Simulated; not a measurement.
Input for the program (plane-wave DFT), SnTe2Pb:

```yaml
crystal:
  lattice:
    - [2.2730404081, 1.3123404915, 7.4286593806]
    - [-2.2730404081, 1.3123404915, 7.4286593806]
    - [0.0, -2.6246809829, 7.4286593806]
  atoms:
    - { symbol: Sn, position: [0.5, 0.5, 0.5] }
    - { symbol: Te, position: [0.24747241, 0.24747241, 0.24747241] }
    - { symbol: Te, position: [0.75252759, 0.75252759, 0.75252759] }
    - { symbol: Pb, position: [0.0, 0.0, 0.0] }
basis:
  ecutrho_ratio: 5
kpoints:
  mp_grid: { grid: [3, 3, 3] }
hamiltonian:
  xc: pbe
  dispersion: none
scf:
  occupations: { method: gaussian, width: 0.1 }
output:
  forces: true
  stress: true
  eigenvalues: true
```

Command:

```bash
dft run input.yaml --threads 1 --pin off --max-ram 1331MiB --backend cpu --events-out ev --progress --plain --runs-dir out
```

From the log (HF is the Harris–Foulkes energy, dr2 the density residual in eV):

```text
basis.fft_grid_basis auto: the FFT boxes are laid along the combinations [[1, 0, -1], [0, 1, -1], [0, 0, 1]] of the cell's own vectors, 4.546, 4.546 and 7.879 Å long. The dense box has 36×36×60 points. Along the cell's own vectors, as sized, it would have 60×60×60, 2.78 times as many. Of the 12 symmetry operations that the crystal satisfies within crystal.symmetry.tolerance (time reversal apart …
Pseudopotential: Sn, paw, valence charge 14, recommended cutoff 420 eV (normal)
Pseudopotential: Te, paw, valence charge 16, recommended cutoff 420 eV (normal)
Pseudopotential: Pb, paw, valence charge 14, recommended cutoff 420 eV (normal)
Crystal: 4 atoms, lattice volume = 132.958 Å³
Basis set: ecut = 420 eV, 2599 PW (Γ), FFT grids on a1−a3, a2−a3, a3, exchange–correlation on 72×72×120 points (8 copies of the dense FFT grid, shifted against one another)
Bands: 36, of which v1, the nominal top of the filled ones, is band 30 counted from 1 (29 counted from 0)
Symmetry: 12 space group operations
Space group: R-3m (ITA 166), of the structure as read, at distance tolerance 5.1e-5 Å
k-points: 6 of 27
Initial density: superposition of atomic densities, corrected by the library's trained network
SCF iter   1: HF=-31891.899990 eV  Δρ=9.27e-4  dr2=1.84e-3
SCF iter   2: HF=-31891.896948 eV  Δρ=5.67e-4  dr2=6.98e-4
SCF iter   3: HF=-31891.896990 eV  Δρ=2.79e-4  dr2=9.60e-5
automatic band count: iteration 3 solves 35 bands in place of 36: the levels show a gap, and the empty bands left out lie too high to hold charge; the band table lists the bands solved (type scf.n_extra_bands for more)
SCF iter   4: HF=-31891.896995 eV  Δρ=1.26e-4  dr2=1.51e-5
SCF iter   5: HF=-31891.896989 eV  Δρ=2.75e-5  dr2=2.26e-6
SCF iter   6: HF=-31891.896989 eV  Δρ=1.18e-5  dr2=1.94e-7
SCF iter   7: F=-31891.896989 eV  HF=-31891.896989 eV  Δρ=4.69e-6  dr2=2.55e-8
SCF 1 converged in 7 iterations: F = -31891.896989 eV  dr2 = 2.55e-8
SCF converged after 7 iterations
Free energy (F): -31891.896989 eV
E sigma→0 (E₀):  -31891.896939 eV
Entropy (-TS):   -0.000100 eV (-0.025 meV/atom)
Fermi energy:    9.050155 eV
--- Forces (eV/Å), atoms counted from 1 ---
  atom   1  Sn    -0.00000000     0.00000000    -0.00000000
  atom   2  Te     0.00000000    -0.00000000    -0.09137338
  atom   3  Te    -0.00000000     0.00000000     0.09137338
  atom   4  Pb     0.00000000     0.00000000    -0.00000000
--- Stress (GPa, compression-positive) ---
        1.469821       0.000000       0.000000
        0.000000       1.469821      -0.000000
        0.000000      -0.000000       0.624663
  P = ⅓ Tr σ = 1.1881 GPa (11.881 kbar)
```

These settings were drawn at random to show what each does; none of the numbers is a converged property of the crystal.

Of two timed runs behind this (PBE single point; inputs of 4 atoms), the shorter took 8.7 s of wall time and the longer 20 s, on one thread (processor not recorded). The program was a development build.
